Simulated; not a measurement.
Space group R3m:H (No. 160). a = 2.988 Å, b = 2.988 Å, c = 17.154 Å, α = 90.00°, β = 90.00°, γ = 120.00°
```json
{"atom": "Al", "site": "3a", "symmetry": "3m", "x": "0.0000", "y": "0.0000", "z": "0.1930"}
{"atom": "Al", "site": "3a", "symmetry": "3m", "x": "0.6667", "y": "0.3333", "z": "0.0267"}
{"atom": "O", "site": "3a", "symmetry": "3m", "x": "0.0000", "y": "0.0000", "z": "0.0281"}
{"atom": "O", "site": "3a", "symmetry": "3m", "x": "0.3333", "y": "0.6667", "z": "0.2488"}
{"atom": "O", "site": "3a", "symmetry": "3m", "x": "0.6667", "y": "0.3333", "z": "0.1398"}
```

Equation of state of this Al2O3 structure (not necessarily the ground state), with shape and atoms relaxed at each volume where symmetry leaves them free. Computed with DFT LDA, scalar-relativistic, plane waves, PAW.

Cutoff 420 eV; k points 12×12×12 on the computed 5-atom cell (Γ-centred); Gaussian smearing, width 0.02 eV; no spin polarisation.

```tsv
V (Å³/atom)	E − E(largest V) (meV/atom)	P (GPa)	gap on mesh (eV)
8.313	4.68	16.39	4.90
8.578	-14.98	7.57	4.62
8.844	-21.09	-0.01	4.36
9.109	-15.56	-6.53	4.11
9.374	0.00	-12.13	3.86
```

Question: Fit a third-order Birch–Murnaghan equation to E(V).

Answer: V0 = 8.84 Å³/atom, B0 = 234 GPa, B0' = 4.0.

This form isn't the usual stable structure of the compound.

Wall-clock times with 5 atoms in the input, where recorded: LDA fixed-volume relaxation (7 runs), 60 s to 1.9 min each; LDA cell relaxation, 1.8 min. They ran on one thread of Intel Xeon Platinum 8259CL (Skylake/Cascade Lake). The times give a sense of scale, and aren't a controlled comparison. The hosts were shared with other jobs. The program was a development build.
